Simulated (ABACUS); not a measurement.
Write the native input for ABACUS 3.10.1 that does the following.

| Quantity | Value |
| --- | --- |
| Task | relaxation of cell and atoms |
| Functional | PBE |
| Potentials or basis | PseudoDojo NC SR 0.4.1 PBE standard |
| Cutoff | 1143 eV |
| Density cutoff | 4572 eV |
| Basis | plane waves |
| k mesh | 7 × 7 × 4 |
| Occupations | fermi-dirac, width 0.05 eV |
| Spin | no spin polarisation |
| Target pressure | 20 GPa |
| Radial cutoff of the potentials (pseudo_rcut) | 7 bohr |
| Max steps of the relaxation | 60 |
| Force threshold | 0.01 eV/Å |
| Optimiser | cg |
| Stress threshold | 1 kbar |
| Held in the relaxation | volume |
| SCF threshold on the density | 1e-08 |
| Max SCF steps | 100 |
| Eigensolver | dav |
| Mixing | broyden |
| Mixing share | 0.7 |
| Symmetry key | 1 |

Crystal: TiMo.

```
Mo Ti
1.0
     1.59357   -2.36042    0.00000
     1.59357    2.36042    0.00000
     0.00000    0.00000    4.25072
Mo Ti
1 1
Direct
  0.00000 0.00000 0.00000
  0.50000 0.50000 0.50000
```

The cell comes from a database or a generator and needn't be the stable form of this composition.

The input as run:

INPUT

```
INPUT_PARAMETERS
suffix              TiMo
calculation         cell-relax
basis_type          pw
pseudo_dir          ./
symmetry            1
dft_functional      pbe
ecutwfc             84
pseudo_rcut         7
nspin               1
nbands              17
ks_solver           dav
smearing_method     fd
smearing_sigma      0.00367493
scf_thr             1e-08
scf_nmax            100
mixing_type         broyden
mixing_beta         0.7
cal_force           1
cal_stress          1
relax_nmax          60
force_thr_ev        0.01
relax_method        cg
out_stru            1
stress_thr          1
fixed_axes          volume
press1              200
press2              200
press3              200
kpar                4
```

STRU

```
ATOMIC_SPECIES
Mo 95.9500 Mo.upf
Ti 47.8670 Ti.upf

LATTICE_CONSTANT
5.3819279683

LATTICE_VECTORS
0.5595419815 -0.8288020095 0.0000000000
0.5595419815 0.8288020095 0.0000000000
0.0000000000 0.0000000000 1.4925319552

ATOMIC_POSITIONS
Cartesian

Mo
0.0
1
0.0000000000 0.0000000000 0.0000000000 1 1 1

Ti
0.0
1
0.5595419815 0.0000000000 0.7462659776 1 1 1
```

KPT

```
K_POINTS
0
Gamma
7 7 4 0 0 0
```

Potentials or basis: PseudoDojo NC SR 0.4.1 PBE standard, plane waves.

Command:

```sh
$ OMP_NUM_THREADS=1 mpirun -np 4 abacus > log
```

Results of the run:

The energy change on relaxing (the enthalpy is what falls) is -3.8 meV/atom. The ionic steps are 4, the pressure after relaxing is -0.2 GPa and the band gap on the k mesh is none (metal or under the smearing width).

Caveat: the k mesh is coarse (spacing up to 0.37 Å⁻¹), so the values aren't converged; there are fewer bands than atomic start orbitals, so a level may be missed at k points of high symmetry.

It took 16 s on 4 MPI ranks on AMD EPYC 9R45 96-Core Processor (Zen 5) (shared host), peak memory 0.36 GiB a rank.
